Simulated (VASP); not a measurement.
**FeAs2 (Lollingite): single point with PBE**

The system is FeAs2 (Lollingite).

```
As Fe
1.0
     5.30120    0.00000    0.00000
     0.00000    5.98580    0.00000
     0.00000    0.00000    2.88220
As Fe
4 2
Direct
  0.32370 0.86240 0.50000
  0.67630 0.13760 0.50000
  0.82370 0.63760 0.00000
  0.17630 0.36240 0.00000
  0.50000 0.50000 0.50000
  0.00000 0.00000 0.00000
```

| Item | Value |
| --- | --- |
| Program | VASP 6.6.1 |
| Task | single point |
| Functional | PBE |
| Potentials or basis | VASP PAW PBE potentials, release 64 (As, Fe) |
| Cutoff | 520 eV |
| k mesh | 5 × 5 × 9 |
| Occupations | fermi-dirac, width 0.05 eV |
| Spin | collinear spin, ferromagnetic start |
| Starting moments | [0.0, 0.0, 0.0, 0.0, 4.5, 4.5] μB |
| Further INCAR settings | ALGO = Fast; EDIFF = 1e-07 |

The pressure is 0.5 GPa and the largest force is 0.277 eV/Å. The band gap on the k mesh is 0.30 eV, indirect (least direct gap 0.51 eV), the net moment is 0.00 μB per cell and the valence electrons inside the program's atomic spheres are As 2.77; Fe 7.48.

Forces on the atoms (eV/Å):
```
As  -0.231 -0.153  0.000
As   0.231  0.153  0.000
As  -0.231  0.153  0.000
As   0.231 -0.153  0.000
Fe   0.000  0.000  0.000
Fe   0.000  0.000  0.000
```

Stress tensor (GPa, compression positive):
```
0.59 0.00 0.00
0.00 0.81 0.00
0.00 0.00 0.23
```

Levels at points of the mesh, in eV from the valence-band top:
Spin up:
```csv
k point,band 15,band 16,band 17,band 18,band 19,band 20,band 21,band 22
"(0.00, 0.00, 0.00)",-0.55,-0.18,-0.17,-0.10,1.65,2.54,4.28,4.81
```
Spin down:
```
           k point  band 15  band 16  band 17  band 18  band 19  band 20  band 21  band 22
(0.00, 0.00, 0.00)    -0.55    -0.18    -0.17    -0.10     1.65     2.54     4.28     4.81
```

It took 3.7 min on 1 thread of Intel(R) Xeon(R) Platinum 8488C (Sapphire Rapids), on a shared host, peak memory 0.34 GiB.

Caveat: the starting moments collapsed, and a magnetic state may lie lower; an odd mesh through Γ misses points on the zone boundary, where band edges often lie. A hybrid or GW would open this gap; PBE tends to underestimate it.
